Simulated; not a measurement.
A (101̅) slab of AlCu (C2/m (No. 12)), 20 planes, outer planes Al (top) and AlCu (bottom), with 40 atoms (Al20Cu20) in a surface cell of A = 40.765 Å², as cut from the bulk:

```yaml
crystal:
  lattice:
    - [4.10329, 0.00000, 0.00000]
    - [0.00000, 9.93478, 0.00000]
    - [0.00000, 0.00000, 28.51709]
  atoms:
    - { symbol: Cu, position: [0.50000, 0.60880, 0.26300] }
    - { symbol: Al, position: [0.50000, 0.34410, 0.27076] }
    - { symbol: Al, position: [0.00000, 0.15525, 0.29749] }
    - { symbol: Cu, position: [0.00000, 0.89054, 0.30526] }
    - { symbol: Al, position: [0.00000, 0.62130, 0.31651] }
    - { symbol: Cu, position: [0.50000, 0.75752, 0.34058] }
    - { symbol: Al, position: [0.50000, 0.99935, 0.34478] }
    - { symbol: Cu, position: [0.50000, 0.49935, 0.34478] }
    - { symbol: Cu, position: [0.50000, 0.24117, 0.34899] }
    - { symbol: Al, position: [0.00000, 0.37739, 0.37306] }
    - { symbol: Cu, position: [0.00000, 0.10815, 0.38431] }
    - { symbol: Al, position: [0.00000, 0.84344, 0.39208] }
    - { symbol: Al, position: [0.50000, 0.65459, 0.41881] }
    - { symbol: Cu, position: [0.50000, 0.38989, 0.42657] }
    - { symbol: Al, position: [0.50000, 0.12065, 0.43782] }
    - { symbol: Cu, position: [0.00000, 0.25686, 0.46189] }
    - { symbol: Al, position: [0.00000, 0.49869, 0.46610] }
    - { symbol: Cu, position: [0.00000, 0.99869, 0.46610] }
    - { symbol: Cu, position: [0.00000, 0.74052, 0.47030] }
    - { symbol: Al, position: [0.50000, 0.87674, 0.49437] }
    - { symbol: Cu, position: [0.50000, 0.60749, 0.50563] }
    - { symbol: Al, position: [0.50000, 0.34279, 0.51339] }
    - { symbol: Al, position: [0.00000, 0.15394, 0.54012] }
    - { symbol: Cu, position: [0.00000, 0.88923, 0.54788] }
    - { symbol: Al, position: [0.00000, 0.61999, 0.55913] }
    - { symbol: Cu, position: [0.50000, 0.75621, 0.58321] }
    - { symbol: Al, position: [0.50000, 0.99804, 0.58741] }
    - { symbol: Cu, position: [0.50000, 0.49804, 0.58741] }
    - { symbol: Cu, position: [0.50000, 0.23986, 0.59161] }
    - { symbol: Al, position: [0.00000, 0.37608, 0.61569] }
    - { symbol: Cu, position: [0.00000, 0.10684, 0.62694] }
    - { symbol: Al, position: [0.00000, 0.84213, 0.63470] }
    - { symbol: Al, position: [0.50000, 0.65328, 0.66143] }
    - { symbol: Cu, position: [0.50000, 0.38858, 0.66919] }
    - { symbol: Al, position: [0.50000, 0.11934, 0.68044] }
    - { symbol: Cu, position: [0.00000, 0.25555, 0.70452] }
    - { symbol: Al, position: [0.00000, 0.49738, 0.70872] }
    - { symbol: Cu, position: [0.00000, 0.99738, 0.70872] }
    - { symbol: Cu, position: [0.00000, 0.73921, 0.71292] }
    - { symbol: Al, position: [0.50000, 0.87543, 0.73700] }
```

All numbers below come from DFT PBE, scalar-relativistic, plane waves, PAW. Settings: cutoff 420 eV, Γ-centred mesh 9×4×1 on the computed 40-atom cell, Gaussian smearing of 0.10 eV; no spin polarisation. A dipole correction removes the field between periodic images along c.

Against the same 40 atoms in the bulk, the slab as cut lies 7.513 eV higher and the relaxed slab 6.876 eV higher.

Task: Work out the surface energy before and after relaxation.

Result: The slab has two faces, so γ = (E_slab − N·E_bulk)/(2A), the mean of both. As cut: 7.513/(2 × 40.765) = 0.0922 eV/Å², and 1 eV/Å² = 16.02 J/m², so γ = 1.48 J/m². Relaxed: 6.876/(2 × 40.765) = 0.0843 eV/Å² = 1.35 J/m². Relaxation recovers 8 % of the cost of cutting.

Task: What is the ideal work of this cut, per area?

Result: Griffith's ideal work is 2γ: 2.95 J/m² if the new faces stay rigid, 2.70 J/m² if they relax. Other cuts parallel to this plane can cost less. One thickness was run, 20 planes, so γ can still shift with it.

Wall times, where recorded: PBE single point (2 runs, 10 to 40 atoms), 28 s to 5.9 min each on 4 threads of Arm Neoverse V2; PBE cell relaxation (10 atoms), 19 min on one thread of AMD EPYC 7R43 (Zen 3); PBE relaxation (40 atoms), 37 min on 4 threads of Arm Neoverse V2. Launch command of the longest: `dft run input.yaml --threads 4 --pin off --max-ram 10240MiB --backend cpu --events-out ev --progress --plain --runs-dir out`. Each time covers all that its run computed. The hosts were shared, and the program was a development build.
